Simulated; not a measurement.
PbS (Cmcm) from a database of computed structures, relaxed with r2SCAN+rVV10. Space group Cmcm (No. 63), orthorhombic; a = 4.127 Å, b = 11.739 Å, c = 4.260 Å in the conventional setting, 25.80 Å³ an atom. Around Pb lie 5 S at 2.68–2.97 Å; around S lie 5 Pb at 2.68–2.97 Å.

The axes x, y and z are those of this cell:
```
CELL_PARAMETERS angstrom
2.06375 -5.86928 0.00000
2.06375 5.86928 0.00000
0.00000 0.00000 4.26044
ATOMIC_POSITIONS crystal
Pb 0.87228 0.12772 0.75000
Pb 0.12772 0.87228 0.25000
S 0.64368 0.35632 0.75000
S 0.35632 0.64368 0.25000
```

Unstrained: The HSE06 gap is indirect, 1.608 eV (k = (-1/2, -1/2, 0.368) to Y), below the direct gap of 1.667 eV at k = (-1/2, -1/2, 0.368). Meshes: HSE06 4×4×4. Strains are changes of length per length. After each strain the atoms were relaxed again with r2SCAN+rVV10 within the symmetry that the strain leaves, so tilts or polar shifts that break it weren't tested; points keep the names that they have in the unstrained zone. Calculated for a static, non-magnetic cell.

**Question.** Apply biaxial -3.72 % in x and y, z held. How far does the gap move, against the unstrained cell?

**Answer.** HSE06: the gap goes from 1.608 to 1.336 eV (-0.272 eV); the edges go from (-1/2, -1/2, 0.368) → Y to (-1/2, -1/2, 0.362) → Γ–Σ₀ (0.71).

Spin-orbit coupling is left out; in compounds of Pb, Bi, Tl or Hg it can lower a gap by up to about 1 eV, split its edges or invert the bands.

Where an edge lies off the special points, it is a point of the mesh or the k point where a search put PBE's edge or least direct gap, reused for the other functionals, whose own edges may lie a little apart.

Coordinates of k points refer to the reciprocal vectors of the primitive cell of the runs.

The meshes of the hybrids are coarse, so their gaps aren't converged to the digits shown.

Run times: 6 timed runs behind this (inputs of 4 atoms) needed 2.1 s to 2.3 min of wall time each (median 32 s), on 4 threads of Arm Neoverse N1 or Intel Xeon 6975P-C (Granite Rapids). Among them: PBE band structure, 2.1 s; r2SCAN+rVV10 relaxation, 23 s; HSE06 single point (2 runs), 42 s to 2.3 min each. Launch command of the longest: `dft run input.yaml --threads 4 --pin off --max-ram 3686MiB --backend cpu --events-out ev --progress --plain --runs-dir out`. This isn't a like-for-like benchmark. The hosts were shared with other jobs. The program was a development build.
